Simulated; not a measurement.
# Energy landscape near a ZrCl₂ structure

Method: DFT PBE, scalar-relativistic, plane waves, PAW.

Plane waves to 420 eV, a k mesh through Γ of 9×9×9 on the computed 3-atom cell and Gaussian smearing (0.02 eV); no spin polarisation.

Reference cell:

```xyz
3
Lattice="1.6910 0.9763 6.4600 -1.6910 0.9763 6.4600 0.0000 -1.9526 6.4600" Properties=species:S:1:pos:R:3 pbc="T T T"
Zr    0.0000    0.0000    0.0000
Cl    0.0000    0.0000   11.2210
Cl    0.0000    0.0000   14.6125
```

Each variant moves atoms of this cell by the vectors given, if any (Å), and then applies a symmetric strain (tensor components, Cartesian axes). The reference cell isn't relaxed at this level. Energies are per atom at zero smearing, counted from the lowest variant. Pressure is positive in compression.

1. no strain; moves: Cl3 (0.017, 0.067, -0.057)
2. strain (xx yy zz yz xz xy, %) 2.80 2.83 4.32 0.36 0.16 -0.82; moves: Zr1 (0.017, -0.178, -0.165); Cl2 (-0.205, 0.188, 0.113); Cl3 (0.188, -0.010, 0.052)
3. no strain; moves: Zr1 (0.000, 0.000, 0.150)
4. strain (xx yy zz yz xz xy, %) 4.71 4.71 -4.29 0.00 0.00 0.00; moves: Zr1 (0.000, 0.000, 0.191); Cl2 (0.000, 0.000, -0.353); Cl3 (0.000, 0.000, 0.162)
5. strain (xx yy zz yz xz xy, %) 5.33 5.33 -0.67 0.00 0.00 0.00; moves: Zr1 (0.000, 0.000, -0.141); Cl2 (0.000, 0.000, 0.081); Cl3 (0.000, 0.000, 0.059)

```json
{"result": "A", "ΔE (meV/atom)": "55.0", "P (GPa)": "3.95", "largest force (eV/Å)": "2.69", "gap on mesh (eV)": "0.89"}
{"result": "B", "ΔE (meV/atom)": "387.4", "P (GPa)": "3.87", "largest force (eV/Å)": "6.24", "gap on mesh (eV)": "0.30"}
{"result": "C", "ΔE (meV/atom)": "0.0", "P (GPa)": "4.32", "largest force (eV/Å)": "0.89", "gap on mesh (eV)": "0.95"}
{"result": "D", "ΔE (meV/atom)": "285.6", "P (GPa)": "-5.70", "largest force (eV/Å)": "2.75", "gap on mesh (eV)": "0.70"}
{"result": "E", "ΔE (meV/atom)": "113.0", "P (GPa)": "-2.48", "largest force (eV/Å)": "2.81", "gap on mesh (eV)": "0.70"}
```

(1) Which variant gave which result?

An odd mesh misses points on the zone edge, so a gap read on it can be too wide.

## Answers

(1) A is 3, B is 2, C is 1, D is 4, E is 5.

Run times: 5 timed runs behind this (PBE single point; inputs of 3 atoms) took 9.8 to 55 s of wall time each (median 14 s), on one thread (processor not recorded). The program was a development build.
